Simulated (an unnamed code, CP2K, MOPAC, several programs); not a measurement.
Energy against volume for Rb₂GeF₆ (started from an entry of an open crystallographic database), at fixed shape and fractional coordinates, computed by several methods (PBE and r2SCAN, where shown, with plane waves in the unnamed code); the cell shown is that of r2SCAN. With free coordinates or axes held, a curve is too stiff, and on another method's shape its minimum isn't the method's own volume. It is trigonal, P-3m1 (No. 164); conventional cell a = 5.826 Å, c = 4.773 Å, 15.59 Å³ an atom. Rb is surrounded by 12 F at 2.95–3.09 Å; Ge is surrounded by 6 F at 1.81 Å; F is surrounded by 1 Ge at 1.81 Å and 4 Rb at 2.95–3.09 Å. No spin polarisation and no zero-point or thermal motion. Energies count from each curve's lowest point; fits are third-order Birch-Murnaghan.

```cif
data_structure
_symmetry_space_group_name_H-M 'P 1'
_symmetry_Int_Tables_number 1
_cell_length_a 5.8264
_cell_length_b 5.8264
_cell_length_c 4.7731
_cell_angle_alpha 90.000
_cell_angle_beta 90.000
_cell_angle_gamma 120.000
_cell_volume 140.32
loop_
_atom_site_label
_atom_site_type_symbol
_atom_site_fract_x
_atom_site_fract_y
_atom_site_fract_z
_atom_site_occupancy
Rb1 Rb 0.33333 0.66667 0.69879 1
Rb2 Rb 0.66667 0.33333 0.30121 1
Ge1 Ge 0.00000 0.00000 0.00000 1
F1 F 0.14812 0.85188 0.21315 1
F2 F 0.14812 0.29624 0.21315 1
F3 F 0.70376 0.85188 0.21315 1
F4 F 0.85188 0.14812 0.78685 1
F5 F 0.29624 0.14812 0.78685 1
F6 F 0.85188 0.70376 0.78685 1
```

**Question.** PBE/DZVP (CP2K), on the shape of the cell shown, gives
```tsv
V (Å³/atom)	E (meV/atom)
13.720	151.74
14.656	63.56
15.591	16.55
16.527	0.00
17.462	4.61
```
What equilibrium volume and bulk modulus follow?

**Answer.** V₀ = 16.75 Å³ an atom and B₀ = 61 GPa.

PBE/SZV (CP2K), on the shape of the cell shown:
```
V (Å³/atom)  E (meV/atom)
     13.720        334.70
     14.656        186.89
     15.591         90.04
     16.527         31.43
     17.462          0.00
```
The lowest point is an end point, so the minimum isn't bracketed.

**Question.** r2SCAN, on the shape of its own relaxed cell, gives
```csv
V (Å³/atom),E (meV/atom)
14.656,16.12
15.124,3.87
15.591,0.00
16.059,3.21
16.527,12.41
```
What equilibrium volume and bulk modulus follow?

**Answer.** V₀ = 15.60 Å³ an atom and B₀ = 80 GPa.

PM7 (MOPAC), on the shape of the cell shown, as a cluster of 72 atoms at the zone centre:
```tsv
V (Å³/atom)	E (meV/atom)
13.720	0.00
14.656	6.92
15.591	43.66
16.527	99.61
17.462	171.16
```
The lowest point is an end point, so the minimum isn't bracketed.

**Question.** PBE, on the shape of its own relaxed cell, gives
```
V (Å³/atom)  E (meV/atom)
     16.084         13.57
     16.598          3.19
     17.111          0.00
     17.624          2.76
     18.138         10.66
```
What equilibrium volume and bulk modulus follow?

**Answer.** V₀ = 17.11 Å³ an atom and B₀ = 62 GPa.

Wall times, where recorded: PBE single point in the unnamed code (5 runs, 9 atoms), 6.8 to 7.2 s each on 2 threads; r2SCAN single point in the unnamed code (5 runs, 9 atoms), 10 to 12 s each on 2 threads. They ran on Arm Neoverse V1. The hosts were shared, and the unnamed code was a development build.
